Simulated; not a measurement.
**Infrared modes and screening in Zn2SnO4 (Fd-3m)**

Perturbation theory with PBEsol in a plane-wave code on the PBEsol cell, ground state and force constants on a 4×4×4 mesh. The values are computed, spin-unpolarised, and not measurements.

The symmetry is Fd-3m (No. 227, cubic); conventional cell a = 8.637 Å, 11.50 Å³ an atom. Zn has 6 O at 2.10 Å; Sn has 4 O at 1.98 Å; O has 1 Sn at 1.98 Å and 3 Zn at 2.10 Å.

```
CELL_PARAMETERS angstrom
0.00000 4.31838 4.31838
4.31838 0.00000 4.31838
4.31838 4.31838 0.00000
ATOMIC_POSITIONS crystal
Zn 0.12500 0.62500 0.62500
Zn 0.62500 0.12500 0.62500
Zn 0.62500 0.62500 0.12500
Zn 0.62500 0.62500 0.62500
Sn 0.00000 0.00000 0.00000
Sn 0.25000 0.25000 0.25000
O 0.39748 0.86751 0.86751
O 0.86751 0.39748 0.86751
O 0.86751 0.86751 0.39748
O 0.86751 0.86751 0.86751
O 0.85252 0.38249 0.38249
O 0.38249 0.85252 0.38249
O 0.38249 0.38249 0.85252
O 0.38249 0.38249 0.38249
```

Optical modes without the longitudinal term:
```json
{"ω (cm⁻¹)": "108", "degeneracy": "3", "IR intensity, summed over the level ((D/Å)²/amu)": "0.00"}
{"ω (cm⁻¹)": "124", "degeneracy": "3", "IR intensity, summed over the level ((D/Å)²/amu)": "2.61"}
{"ω (cm⁻¹)": "135", "degeneracy": "3", "IR intensity, summed over the level ((D/Å)²/amu)": "0.00"}
{"ω (cm⁻¹)": "160", "degeneracy": "2", "IR intensity, summed over the level ((D/Å)²/amu)": "0.00"}
{"ω (cm⁻¹)": "234", "degeneracy": "3", "IR intensity, summed over the level ((D/Å)²/amu)": "0.00"}
{"ω (cm⁻¹)": "236", "degeneracy": "2", "IR intensity, summed over the level ((D/Å)²/amu)": "0.00"}
{"ω (cm⁻¹)": "245", "degeneracy": "3", "IR intensity, summed over the level ((D/Å)²/amu)": "48.71"}
{"ω (cm⁻¹)": "274", "degeneracy": "1", "IR intensity, summed over the level ((D/Å)²/amu)": "0.00"}
{"ω (cm⁻¹)": "293", "degeneracy": "3", "IR intensity, summed over the level ((D/Å)²/amu)": "66.49"}
{"ω (cm⁻¹)": "329", "degeneracy": "3", "IR intensity, summed over the level ((D/Å)²/amu)": "0.00"}
{"ω (cm⁻¹)": "414", "degeneracy": "3", "IR intensity, summed over the level ((D/Å)²/amu)": "0.00"}
{"ω (cm⁻¹)": "426", "degeneracy": "2", "IR intensity, summed over the level ((D/Å)²/amu)": "0.00"}
{"ω (cm⁻¹)": "568", "degeneracy": "3", "IR intensity, summed over the level ((D/Å)²/amu)": "0.00"}
{"ω (cm⁻¹)": "573", "degeneracy": "3", "IR intensity, summed over the level ((D/Å)²/amu)": "87.72"}
{"ω (cm⁻¹)": "661", "degeneracy": "1", "IR intensity, summed over the level ((D/Å)²/amu)": "0.00"}
{"ω (cm⁻¹)": "674", "degeneracy": "1", "IR intensity, summed over the level ((D/Å)²/amu)": "0.00"}
```

The zone-centre optical frequencies run from 108 to 674 cm⁻¹, none imaginary (the rest of the zone wasn't tested). The long-range field leaves the highest mode where it is. The program warns that the force constants, and all that is formed from them, aren't settled on this k mesh. Of the real levels 4 are infrared active, the strongest at 573 cm⁻¹.

ε∞: 5.72 in all directions. With the ions relaxed, ε⁰ is 14.7 in all directions. Born charges, averaged over directions: Zn +2.46, Sn +3.59, O -2.13 e. The program notes that the ground state's band table doesn't vouch for all the bands that the response reads.

For comparison, on the r2SCAN cell the mean ε∞ is 4.74 with r2SCAN (ground state on 4×4×4; least gap 1.11 eV in its run on 6×6×6 and the special points).

Spin-orbit coupling is left out.

Cost: 7 timed runs behind this took 5.4 to 76 s of wall time each (median 8.3 s), on one NVIDIA H100 GPU, with 2 threads of AMD EPYC 7R13 (Zen 3). Of these: PBEsol relaxation (14 atoms), 5.4 s; PBE band structure (14 atoms), 6.6 s; r2SCAN single point (14 atoms), 7.4 s; PBE relaxation (14 atoms), 8.3 s; r2SCAN relaxation (14 atoms), 10 s; PBEsol phonon run, 45 s. The times give a sense of scale, and aren't a controlled comparison. The hosts were shared with other jobs. The program was a development build.
